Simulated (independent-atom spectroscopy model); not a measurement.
## Cs₂WS₄: electron backscattering and penetration

Material: Cs₂WS₄, density 3.951 g/cm³ (from a DFT-relaxed cell). Simulated by single-scattering Monte Carlo in a thick homogeneous target (6000 tracks per energy, so values carry statistical noise): Dirac partial-wave elastic cross sections of free atoms and continuous slowing down by the Joy-Luo formula, without straggling or secondary electrons. Tracks are followed down to 3 % of the beam energy or 100 eV, whichever is larger.

Beam tilt 0° from the normal.

```
beam (keV)  backscatter coefficient  mean exit energy / beam energy  depth holding 99 % of tracks (nm)  median deposition depth (nm)  radius holding 90 % of exits (nm)
         2                     0.36                            0.70                                 79                            23                                 37
         5                     0.37                            0.73                                280                            83                                140
        10                     0.38                            0.72                                800                           240                                430
```

Run: 0.64 s of CPU time on 1 thread of Intel(R) Xeon(R) Processor @ 2.60GHz (shared host), peak memory 0.87 GiB.
